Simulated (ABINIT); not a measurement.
# NbRu3 (P-6m2) in ABINIT: band structure with PBEsol

Aim: the band structure of NbRu3 with PBEsol.

Program: ABINIT 10.8.3 (patched build). These are calculated values, not measurements. Logs are shortened: lines on timing, memory, paths and dates and some standing lists are left out, and cuts for length are marked. The log counts tension as positive stress, the text compression.

**1. The structure**

It takes space group P-6m2 (No. 187, hexagonal). The conventional cell has a = 2.775 Å, b = 2.775 Å, c = 9.013 Å, α = 90.00°, β = 90.00°, γ = 120.00°. Around Ru (site symmetry 3m) lie 9 Ru at 2.66 to 2.78 Å and 3 Nb at 2.88 Å. Ru (site symmetry -6m2) has 12 Ru at 2.66 to 2.78 Å as nearest neighbours. Around Nb (site symmetry -6m2) lie 6 Nb at 2.78 Å and 6 Ru at 2.88 Å.

The cell comes from a database or a generator and needn't be the stable form of this composition.

**2. Band structure, PBEsol**

Contents of run.abi:

```
ndtset 2

pp_dirpath "./"
pseudos "Ru.upf, Nb.upf"

acell 3*1.0
rprim
     5.2441042680     0.0000000000     0.0000000000
    -2.6220521340     4.5415275163     0.0000000000
     0.0000000000     0.0000000000    17.0326061181
ntypat 2
znucl 44 41
natom 4
typat 1 1 1 2
xred
     0.3333333333     0.6666666667     0.2350940000
     0.3333333333     0.6666666667     0.7649060000
     0.0000000000     0.0000000000     0.0000000000
     0.0000000000     0.0000000000     0.5000000000

ecut 42.0

ixc -116133

occopt 3
tsmear 0.00183747

nstep 100

iomode 3
prtwf 0
prteig 0
prtebands 0
enunit 1
prtden1 1

kptopt1 1
ngkpt1 11 11 3
nshiftk1 1
shiftk1 0.0 0.0 0.0
nband1 37
tolvrs1 1.0e-10

iscf2 -2
getden2 1
nband2 43
nbdbuf2 4
tolwfr2 1.0e-11
kptopt2 -7
ndivsm2 6
prteig2 1
prtvol2 -3
kptbounds2
     0.0000000000     0.0000000000     0.0000000000
     0.5000000000     0.0000000000     0.0000000000
     0.3333333333     0.3333333333     0.0000000000
     0.0000000000     0.0000000000     0.0000000000
     0.0000000000     0.0000000000     0.5000000000
     0.5000000000     0.0000000000     0.5000000000
     0.3333333333     0.3333333333     0.5000000000
     0.0000000000     0.0000000000     0.5000000000
```

Potentials or basis: PseudoDojo NC SR PBEsol v0.4.1 standard.

Launch:

```sh
> mpirun --bind-to none -np 4 abinit run.abi > log 2>&1
```

run.abo:

```text
.Version 10.8.3 of ABINIT
 DATASET    1 : space group P-6 m 2 (#187); Bravais hP (primitive hexag.)
================================================================================
 Values of the parameters that define the memory need for DATASET  1.
     intxc =       0    ionmov =       0      iscf =       7    lmnmax =       6
     lnmax =       6     mgfft =     100  mpssoang =       3    mqgrid =    4970
     natom =       4  nloc_mem =       1    nspden =       1   nspinor =       1
    nsppol =       1      nsym =      12    n1xccc =    2501    ntypat =       2
    occopt =       3   xclevel =       2
       mpw =        5324          nfft =      102400          nkpt =          32
================================================================================
================================================================================

 DATASET    2 : space group P-6 m 2 (#187); Bravais hP (primitive hexag.)
================================================================================
 Values of the parameters that define the memory need for DATASET  2.
     intxc =       0    ionmov =       0      iscf =      -2    lmnmax =       6
     lnmax =       6     mgfft =     100  mpssoang =       3    mqgrid =    4970
     natom =       4  nloc_mem =       1    nspden =       1   nspinor =       1
    nsppol =       1      nsym =      12    n1xccc =    2501    ntypat =       2
    occopt =       3   xclevel =       2
       mpw =        5332          nfft =      102400          nkpt =         131
================================================================================
================================================================================

--------------------------------------------------------------------------------
------------- Echo of variables that govern the present computation ------------
--------------------------------------------------------------------------------
 -outvars: echo values of preprocessed input variables --------
            acell      1.0000000000E+00  1.0000000000E+00  1.0000000000E+00 Bohr
              amu      1.01070000E+02  9.29063800E+01
             ecut      4.20000000E+01 Hartree
           enunit           1
           getden1          0
           getden2          1
             iscf1          7
             iscf2         -2
              ixc     -116133
           jdtset        1    2
           kptopt1          1
           kptopt2         -7
         kptrlatt       11    0    0      0   11    0      0    0    3
          kptrlen1     5.10978184E+01
          kptrlen2     3.00000000E+01
            natom           4
            nband1         37
            nband2         43
           nbdbuf1          0
           nbdbuf2          4
           ndtset           2
           ndivsm1          0
           ndivsm2          6
            ngfft          32      32     100
             nkpt1         32
             nkpt2        131
            nstep         100
             nsym          12
           ntypat           2
           occopt           3
        prtebands           0
           prteig1          0
           prteig2          1
           prtvol1          0
           prtvol2         -3
            prtwf           0
            rprim      5.2441042680E+00  0.0000000000E+00  0.0000000000E+00
                      -2.6220521340E+00  4.5415275163E+00  0.0000000000E+00
                       0.0000000000E+00  0.0000000000E+00  1.7032606118E+01
           shiftk1     0.00000000E+00  0.00000000E+00  0.00000000E+00
           shiftk2     5.00000000E-01  5.00000000E-01  5.00000000E-01
          spgroup         187
           tolvrs1     1.00000000E-10
           tolvrs2     0.00000000E+00
           tolwfr1     0.00000000E+00
           tolwfr2     1.00000000E-11
           tsmear      1.83747000E-03 Hartree
            typat      1  1  1  2
           xangst     -5.1348933778E-17  1.6021819085E+00  2.1189649907E+00
                      -5.1348933778E-17  1.6021819085E+00  6.8943020032E+00
                       0.0000000000E+00  0.0000000000E+00 -5.0033682718E-16
                       0.0000000000E+00  0.0000000000E+00  4.5066334969E+00
            xcart     -9.7035421698E-17  3.0276850109E+00  4.0042635027E+00
                      -9.7035421698E-17  3.0276850109E+00  1.3028342615E+01
                       0.0000000000E+00  0.0000000000E+00 -9.4549957408E-16
                       0.0000000000E+00  0.0000000000E+00  8.5163030590E+00
             xred      3.3333333333E-01  6.6666666667E-01  2.3509400000E-01
                       3.3333333333E-01  6.6666666667E-01  7.6490600000E-01
                       0.0000000000E+00  0.0000000000E+00 -5.5511151231E-17
                       0.0000000000E+00  0.0000000000E+00  5.0000000000E-01
            znucl       44.00000   41.00000

[... 225 lines left out ...]
  3.80E-12  1.07E-12  3.04E-12  1.89E-12  2.28E-12  4.27E-12  3.51E-12  6.58E-12
  2.14E-12  1.40E-12  5.62E-12  1.70E-12  2.00E-12  2.49E-12  5.92E-12  2.36E-12
  6.77E-12  5.06E-12  2.43E-12  9.93E-12  8.57E-12  6.93E-12  4.66E-12  7.58E-12
  6.01E-12  5.75E-12  6.51E-12  2.21E-12  2.45E-12  1.62E-12  6.28E-12  1.89E-12
  6.72E-09  2.31E-06  1.70E-05
 -2.0925E+00 -2.0799E+00 -2.0793E+00 -1.4149E+00 -9.9934E-01 -9.7846E-01
 -9.7839E-01 -9.7839E-01 -9.6887E-01 -9.6558E-01 -9.6558E-01 -9.6514E-01
 -9.6514E-01 -5.3807E-01 -5.0218E-01 -5.0218E-01  3.1747E-01  3.7822E-01
  3.8511E-01  4.1103E-01  4.9420E-01  4.9420E-01  5.0236E-01  5.0300E-01
  5.0300E-01  5.1373E-01  5.2250E-01  5.2250E-01  5.3518E-01  5.5964E-01
  5.5964E-01  5.8553E-01  5.8553E-01  6.2684E-01  6.2684E-01  6.3185E-01
  6.3185E-01  6.3719E-01  7.3847E-01  7.3847E-01  9.5838E-01  1.0753E+00
[... 1937 lines left out ...]
  4.04E-12  5.99E-12  4.63E-12  6.50E-12  9.72E-12  2.30E-12  1.31E-12  3.63E-12
  1.88E-12  5.75E-12  2.52E-12  8.69E-12  5.77E-12  7.51E-12  4.52E-12  5.48E-12
  2.34E-12  4.82E-12  2.06E-12  8.36E-13  3.97E-12  2.80E-12  2.09E-12  7.71E-12
  4.86E-12  6.69E-12  2.57E-12  1.57E-12  4.45E-12  8.59E-12  2.12E-12  7.80E-13
  5.93E-12  3.19E-12  4.78E-12  3.47E-12  7.88E-12  9.92E-12  6.47E-12  7.25E-12
  1.23E-07  9.34E-06  4.68E-05
 -2.0925E+00 -2.0799E+00 -2.0793E+00 -1.4149E+00 -9.9926E-01 -9.7875E-01
 -9.7839E-01 -9.7839E-01 -9.6866E-01 -9.6558E-01 -9.6558E-01 -9.6514E-01
 -9.6514E-01 -5.3807E-01 -5.0218E-01 -5.0218E-01  3.3010E-01  3.5475E-01
  3.8298E-01  4.1464E-01  4.9378E-01  4.9378E-01  5.0316E-01  5.0316E-01
  5.0805E-01  5.2102E-01  5.2214E-01  5.2214E-01  5.6005E-01  5.6005E-01
  5.6778E-01  5.9171E-01  6.0061E-01  6.0061E-01  6.0076E-01  6.0076E-01
  6.4251E-01  6.4251E-01  7.3934E-01  7.3934E-01  1.0247E+00  1.0416E+00
  1.0723E+00

--- !ResultsGS
iteration_state: {dtset: 2, }
comment   : Summary of ground state results
lattice_vectors:
- [  5.2441043,   0.0000000,   0.0000000, ]
- [ -2.6220521,   4.5415275,   0.0000000, ]
- [  0.0000000,   0.0000000,  17.0326061, ]
lattice_lengths: [   5.24410,    5.24410,   17.03261, ]
lattice_angles: [ 90.000,  90.000, 120.000, ] # degrees, (23, 13, 12)
lattice_volume:   4.0565270E+02
convergence: {deltae:  0.000E+00, res2:  0.000E+00, residm:  9.995E-12, diffor:  0.000E+00, }
etotal    :  -3.65314666E+02
entropy   :   0.00000000E+00
fermie    :   5.90855115E-01
cartesian_stress_tensor: null
pressure_GPa: null
xred      :
- [  3.3333E-01,   6.6667E-01,   2.3509E-01, Ru]
- [  3.3333E-01,   6.6667E-01,   7.6491E-01, Ru]
- [  0.0000E+00,   0.0000E+00,  -5.5511E-17, Ru]
- [  0.0000E+00,   0.0000E+00,   5.0000E-01, Nb]
cartesian_forces: null
force_length_stats: {min: null, max: null, mean: null, }
...

 Integrated electronic density in atomic spheres:
 ------------------------------------------------
 Atom  Sphere_radius  Integrated_density
    1        2.00000         12.83409778
    2        2.00000         12.83409778
    3        2.00000         12.82549529
    4        2.00000          9.46501362
================================================================================

 ----iterations are completed or convergence reached----

 Mean square residual over all n,k,spin=   46.607E-13; max=  99.948E-13
 reduced coordinates (array xred) for    4 atoms
       0.333333333333      0.666666666667      0.235094000000
       0.333333333333      0.666666666667      0.764906000000
       0.000000000000      0.000000000000     -0.000000000000
       0.000000000000      0.000000000000      0.500000000000

 cartesian coordinates (angstrom) at end:
    1     -0.00000000000000     1.60218190845630     2.11896499065707
    2     -0.00000000000000     1.60218190845630     6.89430200321376
    3      0.00000000000000     0.00000000000000    -0.00000000000000
    4      0.00000000000000     0.00000000000000     4.50663349693541
 length scales=  1.000000000000  1.000000000000  1.000000000000 bohr
              =  0.529177210544  0.529177210544  0.529177210544 angstroms
 Eigenvalues (   eV  ) for nkpt= 131  k points:
 kpt#   1, nband= 43, wtk=  1.00000, kpt=  0.0000  0.0000  0.0000 (reduced coord)
 -56.94022  -56.59656  -56.58184  -38.50250  -27.19343  -26.62534  -26.62337  -26.62337
 -26.36423  -26.27475  -26.27475  -26.26272  -26.26272  -14.64163  -13.66511  -13.66511
   8.63868   10.29184   10.47933   11.18480   13.44781   13.44781   13.67001   13.68724
  13.68724   13.97938   14.21790   14.21790   14.56303   15.22867   15.22867   15.93308
  15.93308   17.05718   17.05718   17.19346   17.19346   17.33884   20.09484   20.09484
  26.07889   29.25933   29.44772
 kpt#   2, nband= 43, wtk=  1.00000, kpt=  0.0217  0.0000  0.0000 (reduced coord)
 -56.93981  -56.59620  -56.58154  -38.50115  -27.19251  -26.64143  -26.62411  -26.60966
 -26.36559  -26.27633  -26.27540  -26.26548  -26.26329  -14.64033  -13.67384  -13.66703
   8.65541   10.30597   10.49470   11.20099   13.43072   13.45937   13.57418   13.69601
  13.76553   13.94778   14.22989   14.23259   14.57124   15.21630   15.22215   15.93735
  15.94077   16.83661   17.06018   17.18979   17.20145   17.54999   20.09111   20.12011
  26.07693   29.30297   29.47095
 kpt#   3, nband= 43, wtk=  1.00000, kpt=  0.0435  0.0000  0.0000 (reduced coord)
 -56.93857  -56.59513  -56.58065  -38.49711  -27.18976  -26.66119  -26.62633  -26.59702
 -26.36978  -26.28089  -26.27735  -26.27369  -26.26497  -14.63646  -13.69983  -13.67274
[... 886 lines left out ...]
 kpt# 130, nband= 43, wtk=  1.00000, kpt=  0.0128  0.0128  0.5000 (reduced coord)
 -56.93979  -56.59622  -56.58149  -38.50109  -27.19028  -26.64601  -26.62415  -26.61286
 -26.36015  -26.27643  -26.27548  -26.26556  -26.26326  -14.64038  -13.67422  -13.66711
   8.99870    9.66994   10.43572   11.30057   13.41920   13.44831   13.67678   13.70035
  13.82569   14.17772   14.19395   14.22040   15.22110   15.23676   15.41652   15.96909
  16.34305   16.35596   16.37490   16.43468   17.49163   17.53947   20.11469   20.12799
  27.89629   28.34369   29.22266
 kpt# 131, nband= 43, wtk=  1.00000, kpt=  0.0000  0.0000  0.5000 (reduced coord)
 -56.94022  -56.59659  -56.58181  -38.50250  -27.19122  -26.63306  -26.62337  -26.62337
 -26.35871  -26.27480  -26.27480  -26.26267  -26.26267  -14.64174  -13.66511  -13.66511
   8.98247    9.65312   10.42145   11.28303   13.43632   13.43632   13.69164   13.69164
  13.82488   14.17754   14.20803   14.20803   15.23974   15.23974   15.45003   16.10116
  16.34333   16.34333   16.34740   16.34740   17.48371   17.48371   20.11847   20.11847
  27.88474   28.34316   29.17766

== END DATASET(S) ==============================================================
================================================================================

 -outvars: echo values of variables after computation  --------
            acell      1.0000000000E+00  1.0000000000E+00  1.0000000000E+00 Bohr
           etotal1    -3.6531466557E+02
            fcart1     1.5403842595E-28  8.8934126684E-29 -5.1771209544E-03
                       1.5403842595E-28  8.8934126684E-29  5.1771209544E-03
                      -4.6211527784E-28 -2.6680238005E-28 -0.0000000000E+00
                       1.5403842595E-28  8.8934126684E-29 -0.0000000000E+00
            rprim      5.2441042680E+00  0.0000000000E+00  0.0000000000E+00
                      -2.6220521340E+00  4.5415275163E+00  0.0000000000E+00
                       0.0000000000E+00  0.0000000000E+00  1.7032606118E+01
           strten1     4.1046531348E-04  4.1046531199E-04  4.0239001996E-04
                       0.0000000000E+00  0.0000000000E+00  0.0000000000E+00
           xangst     -5.1348933778E-17  1.6021819085E+00  2.1189649907E+00
                      -5.1348933778E-17  1.6021819085E+00  6.8943020032E+00
                       0.0000000000E+00  0.0000000000E+00 -5.0033682718E-16
                       0.0000000000E+00  0.0000000000E+00  4.5066334969E+00
             xred      3.3333333333E-01  6.6666666667E-01  2.3509400000E-01
                       3.3333333333E-01  6.6666666667E-01  7.6490600000E-01
                       0.0000000000E+00  0.0000000000E+00 -5.5511151231E-17
                       0.0000000000E+00  0.0000000000E+00  5.0000000000E-01
 Calculation completed.
```

Wall time 5.6 min (4 MPI ranks of Intel Xeon Platinum 8488C (Sapphire Rapids), shared host); peak memory 0.72 GiB.

Results:

```
Free energy                                           : -9940.7185 eV
Pressure                                              : -12.0 GPa
Largest force                                         : 0.266 eV/Å
Band gap on the k mesh                                : none (metal or under the smearing width)
Valence electrons inside the program's atomic spheres : Ru 12.83; Nb 9.46
```

Forces in eV/Å, atoms in the order of the input:
```
Ru   0.000  0.000 -0.266
Ru   0.000  0.000  0.266
Ru   0.000  0.000  0.000
Nb   0.000  0.000  0.000
```

Levels at the corners of the path, in eV from the Fermi level:
```
point  band 29  band 30  band 31  band 32  band 33  band 34
    Γ    -1.51    -0.85    -0.85    -0.14    -0.14     0.98
    M     0.43     0.63     1.21     1.42     1.65     1.66
    K    -0.91    -0.49     0.46     1.11     1.57     1.76
    Γ    -1.51    -0.85    -0.85    -0.14    -0.14     0.98
    A    -0.84    -0.84    -0.63     0.02     0.27     0.27
    L     0.93     0.96     1.19     1.49     1.66     1.66
    H    -0.95    -0.07     0.90     1.13     1.14     1.61
    A    -0.84    -0.84    -0.63     0.02     0.27     0.27
```
